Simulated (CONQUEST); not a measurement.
## HgTe under changes of volume

One of the cells (32.801 Å³/atom); the others are scaled copies at fixed shape and fractional positions:

```xyz
4
Lattice="4.5270 0.0000 0.0000 0.0000 4.5270 0.0000 0.0000 0.0000 6.4021" Properties=species:S:1:pos:R:3 pbc="T T T"
Hg    0.0000    0.0000    0.0000
Hg    2.2635    2.2635    3.2011
Te    0.0000    0.0000    3.2011
Te    2.2635    2.2635    0.0000
```

Measurements of this composition are mostly on another form, of space group No. 216.

```yaml
Program: CONQUEST 1.3
Functional: LDA
Potentials_or_basis: PseudoDojo NC LDA, DZ, grid of 48 × 48 × 60 points
k_mesh: 4 × 4 × 3
Occupations: fermi-dirac, width 0.05 eV
Spin: no spin polarisation
```

```tsv
volume (Å³/atom)	energy over the lowest point (meV/atom)	pressure (GPa)
30.228	0.00	-4.7
30.871	19.73	-5.0
31.514	40.39	-5.3
32.801	86.35	-5.9
33.444	111.41	-6.4
34.087	?	?
```

Q: What does the run at 34.087 Å³/atom give?

A: Energy over the lowest point 138.00 meV/atom; pressure -6.7 GPa.

Worked out: A Birch-Murnaghan fit of order 3 (a polynomial in V^(-2/3)) to the other rows has no minimum within the range. It gives 138.11 meV/atom at 34.087 Å³/atom, against the run's 138.00, and -dE/dV = -6.8 GPa, against -6.7.

Energies are extrapolated to zero smearing.

Caveats: the atomic basis is small; the basis of atomic orbitals isn't converged, which shifts pressures, moduli and gaps; the run breaks the cell's symmetry a little.

Cost: 6 timed runs behind this (LDA equation of state) took 14 to 17 s of wall time each (median 15 s), on one thread of Intel Xeon 6975P-C (Granite Rapids). Launch command: `Conquest`. The hosts were shared with other jobs, which can slow a run.
